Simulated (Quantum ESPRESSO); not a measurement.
# HoBi (Fm-3m) in Quantum ESPRESSO: reference runs

How does HoBi come out in PBEsol? The cell is run as given.

Program: Quantum ESPRESSO 7.5. These are calculated values, not measurements. Logs are shortened: lines on timing, memory, paths and dates and some standing lists are left out, and cuts for length are marked.

**1. The crystal as given**

The structure is cubic, space group Fm-3m (No. 225). Conventional cell: a = 6.228 Å, b = 6.228 Å, c = 6.228 Å, α = 90.00°, β = 90.00°, γ = 90.00°. Bi (site symmetry m-3m) has 6 Ho at 3.11 Å as nearest neighbours. Ho (site symmetry m-3m) has 6 Bi at 3.11 Å as nearest neighbours.

**2. Single point, PBEsol, collinear spin, ferromagnetic start**

File pw.in:

```
&CONTROL
  calculation = 'scf'
  prefix = 'pwscf'
  outdir = './tmp'
  pseudo_dir = './pseudo'
  tprnfor = .true.
  tstress = .true.
  disk_io = 'low'
/
&SYSTEM
  ibrav = 0
  nat = 2
  ntyp = 2
  ecutwfc = 55
  ecutrho = 440
  nbnd = 29
  input_dft = 'pbesol'
  occupations = 'smearing'
  smearing = 'fd'
  degauss = 0.00367493
  nspin = 2
  starting_magnetization(1) = 0
  starting_magnetization(2) = 0.1905
/
&ELECTRONS
  conv_thr = 4d-10
  electron_maxstep = 120
  mixing_beta = 0.3
/
ATOMIC_SPECIES
Bi   208.9804 Bi_pbe_v1.uspp.F.UPF
Ho   164.9303 Ho.paw.z_21.atompaw.wentzcovitch.v1.2.upf
CELL_PARAMETERS angstrom
   0.0000000000    3.1140000000    3.1140000000
   3.1140000000    0.0000000000    3.1140000000
   3.1140000000    3.1140000000    0.0000000000
ATOMIC_POSITIONS crystal
Bi     0.5000000000    0.5000000000    0.5000000000
Ho     0.0000000000    0.0000000000    0.0000000000
K_POINTS automatic
7 7 7 0 0 0
```

File pp_density.in:

```
&INPUTPP
  prefix = 'pwscf'
  outdir = './tmp'
  filplot = 'density.dat'
  plot_num = 0
/
&PLOT
  nfile = 1
  filepp(1) = 'density.dat'
  iflag = 3
  output_format = 6
  fileout = 'density.cube'
/
```

File pp_potential.in:

```
&INPUTPP
  prefix = 'pwscf'
  outdir = './tmp'
  filplot = 'potential.dat'
  plot_num = 11
/
&PLOT
  nfile = 1
  filepp(1) = 'potential.dat'
  iflag = 3
  output_format = 6
  fileout = 'potential.cube'
/
```

File pp_spin.in:

```
&INPUTPP
  prefix = 'pwscf'
  outdir = './tmp'
  filplot = 'spin.dat'
  plot_num = 6
/
&PLOT
  nfile = 1
  filepp(1) = 'spin.dat'
  iflag = 3
  output_format = 6
  fileout = 'spin.cube'
/
```

Potentials or basis: SSSP 1.3 efficiency PBE.

On the command line:

```console
OMP_NUM_THREADS=1 mpirun -n 2 pw.x -nk 2 -in pw.in > pw.out
OMP_NUM_THREADS=1 mpirun -n 1 pp.x -in pp_density.in > pp_density.out
OMP_NUM_THREADS=1 mpirun -n 1 pp.x -in pp_potential.in > pp_potential.out
OMP_NUM_THREADS=1 mpirun -n 1 pp.x -in pp_spin.in > pp_spin.out
```

pw.out:

```text
This program is part of the open-source Quantum ESPRESSO suite
     for quantum simulation of materials; please cite
         "P. Giannozzi et al., J. Phys.:Condens. Matter 21 395502 (2009);
         "P. Giannozzi et al., J. Phys.:Condens. Matter 29 465901 (2017);
         "P. Giannozzi et al., J. Chem. Phys. 152 154105 (2020);
     in publications or presentations arising from this work. More details at

     file Ho.paw.z_21.atompaw.wentzcovitch.v1.2.upf: wavefunction(s)  6S 0P 5D 0D 4F 0F renormalized

     IMPORTANT: XC functional enforced from input :
     Exchange-correlation= PBESOL
                           (   1   4  10   8   0   0   0)
     Any further DFT definition will be discarded
     Please, verify this is what you really want

     Message from routine setup:
     using ibrav=0 with symmetry is DISCOURAGED, use correct ibrav instead

     K-points division:     npool     =       2
     Subspace diagonalization in iterative solution of the eigenvalue problem:
     a serial algorithm will be used

     G-vector sticks info
     --------------------
     sticks:   dense  smooth     PW     G-vecs:    dense   smooth      PW
     Sum        2095    1045    313                63375    22371    3695

     Using Slab Decomposition

     bravais-lattice index     =            0
     lattice parameter (alat)  =       8.3221  a.u.
     unit-cell volume          =     407.5514 (a.u.)^3
     number of atoms/cell      =            2
     number of atomic types    =            2
     number of electrons       =        36.00
     number of Kohn-Sham states=           29
     kinetic-energy cutoff     =      55.0000  Ry
     charge density cutoff     =     440.0000  Ry
     scf convergence threshold =      4.0E-10
     mixing beta               =       0.3000
     number of iterations used =            8  plain     mixing
     Exchange-correlation= PBESOL
                           (   1   4  10   8   0   0   0)

     celldm(1)=   8.322091  celldm(2)=   0.000000  celldm(3)=   0.000000
     celldm(4)=   0.000000  celldm(5)=   0.000000  celldm(6)=   0.000000

     crystal axes: (cart. coord. in units of alat)
               a(1) = (   0.000000   0.707107   0.707107 )
               a(2) = (   0.707107   0.000000   0.707107 )
               a(3) = (   0.707107   0.707107   0.000000 )

     reciprocal axes: (cart. coord. in units 2 pi/alat)
               b(1) = ( -0.707107  0.707107  0.707107 )
               b(2) = (  0.707107 -0.707107  0.707107 )
               b(3) = (  0.707107  0.707107 -0.707107 )

     PseudoPot. # 1 for Bi read from file:
     Bi_pbe_v1.uspp.F.UPF
     Pseudo is Ultrasoft + core correction, Zval = 15.0
     Generated by new atomic code, or converted to UPF format
     Using radial grid of  899 points,  6 beta functions with:
                l(1) =   0
                l(2) =   0
                l(3) =   1
                l(4) =   1
                l(5) =   2
                l(6) =   2
     Q(r) pseudized with  6 coefficients,  rinner =    1.000   1.000   1.000
                                                       1.000   1.000

     PseudoPot. # 2 for Ho read from file:
     Ho.paw.z_21.atompaw.wentzcovitch.v1.2.upf
     Pseudo is Projector augmented-wave + core cor, Zval = 21.0
     Generated using ATOMPAW code
     Shape of augmentation charge: BESSEL
     Using radial grid of 1114 points,  8 beta functions with:
                l(1) =   0
                l(2) =   0
                l(3) =   1
                l(4) =   1
                l(5) =   2
                l(6) =   2
                l(7) =   3
                l(8) =   3
     Q(r) pseudized with 0 coefficients

     atomic species   valence    mass     pseudopotential
     Bi               15.00   208.98040     Bi( 1.00)
     Ho               21.00   164.93030     Ho( 1.00)

     Starting magnetic structure
     atomic species   magnetization
     Bi              0.000
     Ho              0.191

     48 Sym. Ops., with inversion, found

   Cartesian axes

     site n.     atom                  positions (alat units)
         1        Bi     tau(   1) = (   0.7071068   0.7071068   0.7071068  )
         2        Ho     tau(   2) = (   0.0000000   0.0000000   0.0000000  )

     number of k points=    20  Fermi-Dirac smearing, width (Ry)=  0.0037
                       cart. coord. in units 2pi/alat
        k(    1) = (   0.0000000   0.0000000   0.0000000), wk =   0.0029155
        k(    2) = (   0.1010153   0.1010153  -0.1010153), wk =   0.0233236
        k(    3) = (   0.2020305   0.2020305  -0.2020305), wk =   0.0233236
        k(    4) = (   0.3030458   0.3030458  -0.3030458), wk =   0.0233236
        k(    5) = (   0.2020305  -0.0000000   0.0000000), wk =   0.0174927
        k(    6) = (   0.3030458   0.1010153  -0.1010153), wk =   0.0699708
[... 12 lines left out ...]
        k(   19) = (  -0.1010153  -0.5050763   0.7071068), wk =   0.0699708
        k(   20) = (   0.0000000  -0.4040610   0.6060915), wk =   0.0699708

     Dense  grid:    63375 G-vectors     FFT dimensions: (  60,  60,  60)

     Smooth grid:    22371 G-vectors     FFT dimensions: (  40,  40,  40)

     Check: negative core charge=   -0.000002
     Generating pointlists ...
     new r_m :   0.2917 (alat units)  2.4274 (a.u.) for type    1
     new r_m :   0.2917 (alat units)  2.4274 (a.u.) for type    2

     Initial potential from superposition of free atoms

     starting charge      34.9957, renormalised to      36.0000

     negative rho (up, down):  2.142E-02 2.150E-02
     Starting wfcs are   41 randomized atomic wfcs
     Checking if some PAW data can be deallocated...

     Self-consistent Calculation

     iteration #  1     ecut=    55.00 Ry     beta= 0.30
     Davidson diagonalization with overlap
     ethr =  1.00E-02,  avg # of iterations =  6.0

     negative rho (up, down):  2.182E-02 2.195E-02

     total energy              =   -1003.15726214 Ry
     estimated scf accuracy    <       6.22811883 Ry

     total magnetization       =     6.55 Bohr mag/cell
     absolute magnetization    =     6.60 Bohr mag/cell
[... 103 lines left out ...]
     total energy              =   -1112.95881728 Ry
     estimated scf accuracy    <     169.62797049 Ry

     total magnetization       =    -0.34 Bohr mag/cell
     absolute magnetization    =     0.48 Bohr mag/cell

[... 71 further cycles ...]
     iteration # 82     ecut=    55.00 Ry     beta= 0.30
     Davidson diagonalization with overlap
     ethr =  1.64E-07,  avg # of iterations =  1.0

     negative rho (up, down):  2.271E-02 2.272E-02

     total energy              =   -1006.23628257 Ry
     estimated scf accuracy    <       0.00002199 Ry

     total magnetization       =    -0.19 Bohr mag/cell
     absolute magnetization    =     0.43 Bohr mag/cell
[... 97 lines left out ...]
     iteration # 91     ecut=    55.00 Ry     beta= 0.30
     Davidson diagonalization with overlap
     ethr =  9.19E-12,  avg # of iterations =  1.1

     negative rho (up, down):  2.271E-02 2.272E-02

     Magnetic moment per site  (integrated on atomic sphere of radius R)
     atom   1 (R=0.292)  charge= 13.1464  magn= -0.0011
     atom   2 (R=0.292)  charge= 19.0251  magn= -0.1695

     End of self-consistent calculation

 ------ SPIN UP ------------

          k = 0.0000 0.0000 0.0000 (  2741 PWs)   bands (ev):

   -34.7507  -9.9895  -9.9895  -9.9895  -9.8258  -9.8258  -9.7695  -9.7695
    -9.7695   0.8676  11.4119  11.4119  11.4119  11.7023  11.7023  11.7023
    12.2348  13.6681  13.6681  13.6681  14.1497  14.1497  14.1497  14.9508
    15.0599  15.0599  18.7833  23.7937  23.7937

          k = 0.1010 0.1010-0.1010 (  2785 PWs)   bands (ev):

   -34.7502 -10.1043 -10.1043 -10.0278  -9.7692  -9.7692  -9.7540  -9.7051
    -9.7051   1.0614  10.9652  11.3721  11.3721  11.6904  11.6904  11.7029
    12.0940  12.2630  12.6956  12.6956  14.3595  14.5117  14.5117  16.2992
    16.2992  16.8674  19.5155  22.1060  22.9520
[... 92 lines left out ...]
          k =-0.0000-0.6061 0.6061 (  2812 PWs)   bands (ev):

   -34.7472 -10.1234 -10.0836 -10.0814  -9.7912  -9.7579  -9.7496  -9.7444
    -9.7120   1.8729   9.5780  10.5162  11.1283  11.6493  11.6671  11.6751
    11.6756  11.7448  12.1051  12.3194  13.1989  15.8976  16.5468  16.8680
    17.0501  17.8317  22.1806  22.6023  23.6284

          k = 0.4041 0.2020 0.0000 (  2801 PWs)   bands (ev):

   -34.7482 -10.2899 -10.1811 -10.0477  -9.7677  -9.7640  -9.7343  -9.6788
    -9.5280   1.7499   9.1415  10.8862  10.9993  11.6549  11.6699  11.6887
    11.7102  11.7524  11.8800  12.3060  14.2963  15.8449  16.2413  16.6578
    17.4658  19.1049  20.7383  21.0064  23.3851

          k =-0.2020-0.4041 0.6061 (  2801 PWs)   bands (ev):

   -34.7475 -10.2871 -10.2113 -10.0983  -9.7638  -9.7558  -9.7285  -9.6432
    -9.5231   1.9998   8.8430  10.3586  10.7897  11.6500  11.6626  11.6686
    11.6824  11.6973  11.7795  12.3127  14.9160  15.7168  16.3609  17.2735
    17.5773  18.9763  21.0169  21.4480  22.6841
[... 8 lines left out ...]
          k = 0.0000-0.4041 0.6061 (  2791 PWs)   bands (ev):

   -34.7472 -10.2668 -10.1185 -10.0755  -9.7883  -9.7514  -9.7387  -9.7304
    -9.5619   1.9993   9.5582   9.9155  10.6092  11.6536  11.6585  11.6658
    11.6717  11.6968  11.7866  12.3187  14.7287  15.8490  16.2081  17.0437
    17.3829  19.3310  21.4480  21.5188  22.4425

 ------ SPIN DOWN ----------

          k = 0.0000 0.0000 0.0000 (  2741 PWs)   bands (ev):

   -34.8336 -10.0468 -10.0468 -10.0468  -9.8259  -9.8259  -9.7698  -9.7698
    -9.7698   0.8672  10.8489  11.4873  11.4873  11.4873  11.7263  11.7263
    11.7263  13.6985  13.6985  13.6985  14.0925  14.0925  14.0925  14.9450
    15.1510  15.1510  18.7301  23.7794  23.7794

          k = 0.1010 0.1010-0.1010 (  2785 PWs)   bands (ev):

   -34.8330 -10.1456 -10.1456 -10.0824  -9.7698  -9.7698  -9.7567  -9.7209
    -9.7209   1.0603  10.8481  10.9927  11.4392  11.4392  11.7143  11.7143
    11.7269  12.1888  12.7443  12.7443  14.3117  14.4686  14.4686  16.3632
    16.3632  16.8575  19.4608  22.0845  22.9405
[... 92 lines left out ...]
          k =-0.0000-0.6061 0.6061 (  2812 PWs)   bands (ev):

   -34.8301 -10.1666 -10.1372 -10.1328  -9.7947  -9.7625  -9.7499  -9.7455
    -9.7260   1.8747   9.5752  10.5093  10.9043  11.1383  11.6732  11.7268
    11.7458  11.7700  11.8148  12.1607  13.1724  15.9002  16.6465  16.7590
    16.9400  17.9326  22.1784  22.5578  23.6286

          k = 0.4041 0.2020 0.0000 (  2801 PWs)   bands (ev):

   -34.8311 -10.3249 -10.2228 -10.1006  -9.7690  -9.7645  -9.7385  -9.6923
    -9.5512   1.7477   9.1471  10.8068  10.9581  11.0244  11.6840  11.7029
    11.7348  11.8103  11.8526  11.9557  14.2490  15.9020  16.1913  16.5811
    17.4895  19.1010  20.8052  20.9527  23.3979

          k =-0.2020-0.4041 0.6061 (  2801 PWs)   bands (ev):

   -34.8304 -10.3217 -10.2515 -10.1499  -9.7643  -9.7562  -9.7328  -9.6605
    -9.5462   1.9978   8.8411  10.3539  10.8067  10.9035  11.6788  11.6869
    11.7584  11.7757  11.7892  11.8390  14.8744  15.6674  16.3372  17.2629
    17.5787  18.9927  21.0438  21.4501  22.6842
[... 8 lines left out ...]
          k = 0.0000-0.4041 0.6061 (  2791 PWs)   bands (ev):

   -34.8301 -10.3028 -10.1659 -10.1296  -9.7911  -9.7518  -9.7415  -9.7375
    -9.5834   1.9992   9.5573   9.9077  10.6178  10.9041  11.6784  11.6854
    11.7643  11.7694  11.7895  11.8316  14.6945  15.7799  16.2492  16.9341
    17.4830  19.3347  21.4716  21.4895  22.4307

     the Fermi energy is    11.8303 ev

!    total energy              =   -1006.23627244 Ry
     estimated scf accuracy    <          4.9E-11 Ry
     smearing contrib. (-TS)   =      -0.01389324 Ry
     internal energy E=F+TS    =   -1006.22237920 Ry

     The total energy is F=E-TS. E is the sum of the following terms:
     one-electron contribution =    -265.52086262 Ry
     hartree contribution      =     148.50577665 Ry
     xc contribution           =     -94.35917326 Ry
     ewald contribution        =    -317.78245872 Ry
     one-center paw contrib.   =    -477.06566125 Ry

     total magnetization       =    -0.16 Bohr mag/cell
     absolute magnetization    =     0.41 Bohr mag/cell

     convergence has been achieved in  91 iterations

     negative rho (up, down):  2.271E-02 2.272E-02

     Forces acting on atoms (cartesian axes, Ry/au):

     atom    1 type  1   force =    -0.00000000    0.00000000    0.00000000
     atom    2 type  2   force =     0.00000000   -0.00000000   -0.00000000

     Total force =     0.000000     Total SCF correction =     0.000000

     Computing stress (Cartesian axis) and pressure

     negative rho (up, down):  2.271E-02 2.272E-02
          total   stress  (Ry/bohr**3)                   (kbar)     P=        6.92
   0.00004701   0.00000000   0.00000000            6.92        0.00        0.00
   0.00000000   0.00004701   0.00000000            0.00        6.92        0.00
   0.00000000   0.00000000   0.00004701            0.00        0.00        6.92

=------------------------------------------------------------------------------=
   JOB DONE.
=------------------------------------------------------------------------------=
```

Run time: 6.7 min. Hardware: 2 MPI ranks of Arm Neoverse V2, shared host; peak memory 0.82 GiB.

Results:

```
Free energy                                           : -13690.5419 eV
Pressure                                              : 0.7 GPa
Band gap on the k mesh                                : none (metal or under the smearing width)
Net moment                                            : -0.16 μB per cell
Absolute moment                                       : 0.41 μB per cell
Site moments                                          : Bi -0.00; Ho -0.17 μB
Valence electrons inside the program's atomic spheres : Bi 13.15; Ho 19.03
```

Levels at points of the mesh, in eV from the Fermi level:
Spin up:
| k point | band 15 | band 16 | band 17 | band 18 | band 19 | band 20 | band 21 | band 22 |
| --- | --- | --- | --- | --- | --- | --- | --- | --- |
| (0.00, 0.00, 0.00) | -0.13 | -0.13 | 0.40 | 1.84 | 1.84 | 1.84 | 2.32 | 2.32 |
Spin down:
| k point | band 14 | band 15 | band 16 | band 17 | band 18 | band 19 | band 20 | band 21 | band 22 | band 23 |
| --- | --- | --- | --- | --- | --- | --- | --- | --- | --- | --- |
| (0.00, 0.00, 0.00) | -0.34 | -0.10 | -0.10 | -0.10 | 1.87 | 1.87 | 1.87 | 2.26 | 2.26 | 2.26 |

Caveat: the potentials were made for another functional, which shifts forces and pressure; the magnetic or orbital state may not be the lowest; spin-orbit coupling is left out, which moves the levels of the heavy elements; the moment fell far below its start of 4 μB, so a state of higher moment may lie lower in energy; without U or exact exchange the f levels are misplaced, which can close gaps and shift moments and volumes.
